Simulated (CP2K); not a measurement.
## MnAu under changes of volume

One of the cells (16.503 Å³/atom); the others are scaled copies at fixed shape and fractional positions:

```
Au Mn
1.0
     3.20776    0.00000    0.00000
     0.00000    3.20776    0.00000
     0.00000    0.00000    3.20776
Au Mn
1 1
Direct
  0.00000 0.00000 0.00000
  0.50000 0.50000 0.50000
```

The cell comes from a database or a generator and needn't be the stable form of this composition.

```yaml
Program: CP2K 2026.2
Functional: PBEsol
Potentials_or_basis: GTH_POTENTIALS Au GTH-PBE-q11, Mn GTH-PBE-q15; TZVP-MOLOPT-SR-GTH basis
Density_cutoff: 6803 eV
k_mesh: 8 × 8 × 8
Occupations: fermi-dirac, width 0.05 eV
Spin: collinear spin, ferromagnetic start
Starting_moments: "[0.0, 4.0] μB"
```

| volume (Å³/atom) | energy over the lowest point (meV/atom) | pressure (GPa) | moment (μB per cell) |
| --- | --- | --- | --- |
| 15.513 | ? | ? | ? |
| 15.843 | 3.50 | 3.1 | 4.07 |
| 16.173 | 0.00 | 0.5 | 4.14 |
| 16.503 | 1.36 | -1.9 | 4.20 |
| 16.834 | 7.24 | -4.1 | 4.24 |
| 17.164 | 17.65 | -6.2 | 4.26 |
| 17.494 | 32.29 | -8.0 | 4.27 |

Q: What does the run at 15.513 Å³/atom give?

A: Energy over the lowest point 12.64 meV/atom; pressure 6.1 GPa; moment 4.01 μB per cell.

Worked out: A Birch-Murnaghan fit of order 3 (a polynomial in V^(-2/3)) to the other rows has its minimum at 16.25 Å³/atom with B0 = V·E''(V) = 113 GPa (rough, since the energies scatter). It gives 11.88 meV/atom at 15.513 Å³/atom, against the run's 12.64, and -dE/dV = 5.3 GPa, against 6.1. A parabola through the other rows of the moment, of slope 0.295 μB per Å³/atom there, extrapolates to 3.98 μB, against the run's 4.01.

Energies are extrapolated to zero smearing.

Caveats: with these potentials and basis sets, volumes of gold and of layered tellurides can stand 1.5 % and more from those of plane-wave programs; the potentials were made for another functional, which shifts forces and pressure; the basis of atomic orbitals isn't converged, which shifts pressures, moduli and gaps.

Time and hardware: 7 timed runs behind this (PBEsol single point; inputs of 2 atoms) took 69 s to 2 min of wall time each (median 79 s), on one thread of Arm Neoverse V2. Launch command: `OMP_NUM_THREADS=1 cp2k.psmp -i mnau_eos.inp -o mnau_eos.out`. The hosts were shared with other jobs.
